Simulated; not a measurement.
Wanted: the native input for a run.

```yaml
Task: relaxation of cell and atoms
Functional: PBEsol
Potentials_or_basis: built-in PAW
Cutoff: "420 eV (not typed: the program's choice for these potentials)"
k_mesh: 8 × 8 × 5
Occupations: fermi-dirac, width 0.05 eV
Spin: no spin polarisation
Target_pressure: 20 GPa
Target_pressure_GPa: 20
```

SnPt:

```
Pt Sn
1.0
     4.10140    0.00000    0.00000
    -2.05070    3.55192    0.00000
     0.00000    0.00000    5.44050
Pt Sn
2 2
Direct
  0.00000 0.00000 0.50000
  0.00000 0.00000 0.00000
  0.66667 0.33333 0.75000
  0.33333 0.66667 0.25000
```

These files were run (other wordings do the same):

input.yaml

```yaml
crystal:
  lattice:
    - [4.1014, 0.0, 0.0]
    - [-2.0507, 3.5519165911, 0.0]
    - [0.0, 0.0, 5.4405]
  atoms:
    - { symbol: Pt, position: [0.0, 0.0, 0.5] }
    - { symbol: Pt, position: [0.0, 0.0, 0.0] }
    - { symbol: Sn, position: [0.6666666667, 0.3333333333, 0.75] }
    - { symbol: Sn, position: [0.3333333333, 0.6666666667, 0.25] }
hamiltonian:
  xc: pbesol
  pseudopotentials: { kind: paw }
kpoints:
  mp_grid: { grid: [8, 8, 5] }
scf:
  occupations: { method: fermi_dirac, width: 0.05 }
output:
  forces: true
  stress: true
  eigenvalues: true
  write_density: true
  write_potential: true
  elf: true
  volumetric_format: npy
relax:
  f_tol: 0.01
  max_steps: 40
  cell: { stress_tol: 0.05, p_target: 20.0 }
```

Potentials or basis: built-in PAW.

Command:

```bash
$ dft run input.yaml --threads 2 --pin off --max-ram 5632MiB --backend cpu --events-out ev --progress --plain --runs-dir out
```

It gave:

The relaxed volume is 18.05 Å³/atom, the relaxed cell is a = 3.965 Å, b = 3.965 Å, c = 5.303 Å, α = 90.00°, β = 90.00°, γ = 120.00° and the space group after relaxing (to 0.05 Å) is P6_3/mmc (No. 194). The energy change on relaxing (the enthalpy is what falls) is +109.9 meV/atom and the ionic steps are 5. The pressure after relaxing is 20.0 GPa. The band gap on the k mesh is none (metal or under the smearing width).

Caveat: the plane-wave basis is chosen anew once the cell has moved, so the energies of steps on either side of that aren't comparable; the PAW data sets come from PBE, with cores solved anew for the run's functional, which leaves a small shift of forces and pressure.

Run time: 15 s on 2 threads of Arm Neoverse V2, on a shared host, peak memory 0.41 GiB.
